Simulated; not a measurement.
The system is LaTe.

```xyz
2
Lattice="0.0000 3.2180 3.2180 3.2180 0.0000 3.2180 3.2180 3.2180 0.0000" Properties=species:S:1:pos:R:3 pbc="T T T"
La    0.0000    0.0000    0.0000
Te    3.2180    3.2180    3.2180
```

Program: an electronic-structure code. Alike in all runs: potentials or basis built-in PAW; cell as given. Hardware: 2 threads of Intel(R) Xeon(R) 6975P-C (Granite Rapids), with other jobs on the host.

Q: Order these runs on this cell by their wall time, lowest first.
A. task single point; level PBE; spin off; k mesh 7 × 7 × 7; cutoff (eV) 420; smearing gaussian 0.013 eV
B. task band structure; level BLYP; spin off; k mesh 7 × 7 × 7; cutoff (eV) 420; smearing fermi-dirac 0.05 eV; points for each segment of the path 14
C. task band structure; level PBEsol; spin SOC, no magnetisation; k mesh 5 × 5 × 5; cutoff (eV) 420; smearing fermi-dirac 0.05 eV; points for each segment of the path 14
D. task band structure; level r2SCAN; spin off; k mesh 7 × 7 × 7; cutoff (eV) 500; smearing fermi-dirac 0.05 eV; points for each segment of the path 14

A: A (0.68 s), B (1.6 s), D (4.2 s), C (19 s).

Caveats: the magnetic or orbital state may not be the lowest (some runs).
